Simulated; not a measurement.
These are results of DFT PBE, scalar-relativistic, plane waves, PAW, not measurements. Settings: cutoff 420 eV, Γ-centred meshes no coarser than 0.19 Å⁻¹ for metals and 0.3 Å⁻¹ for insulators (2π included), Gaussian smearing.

All energies are static (0 K, no zero-point motion). Only the structures computed here compete, so a lower one can exist. For metals, differences of a few meV/atom aren't resolved. Weakly bound directions are ill-defined at this level, which has no dispersion term (Te2Mo P6_3/mmc). Spin–orbit coupling is left out. No run is spin-polarised.

4 distinct structures were compared, and only named types are asked about.

Problem. Which is lower for Te2Mo, the 2H molybdenite or the cubic Laves (C15) structure, and by how much?

Solution. The 2H molybdenite structure, by 2059 meV/atom. It takes 28.0 Å³/atom against 24.8.

Time and hardware: 16 of the runs behind this (PBE cell relaxation) took 2.9 s to 3.6 min of wall time each (median 55 s), on 1 to 8 threads of various Arm Neoverse and Intel Xeon processors (where recorded). Some shared hosts; development build.
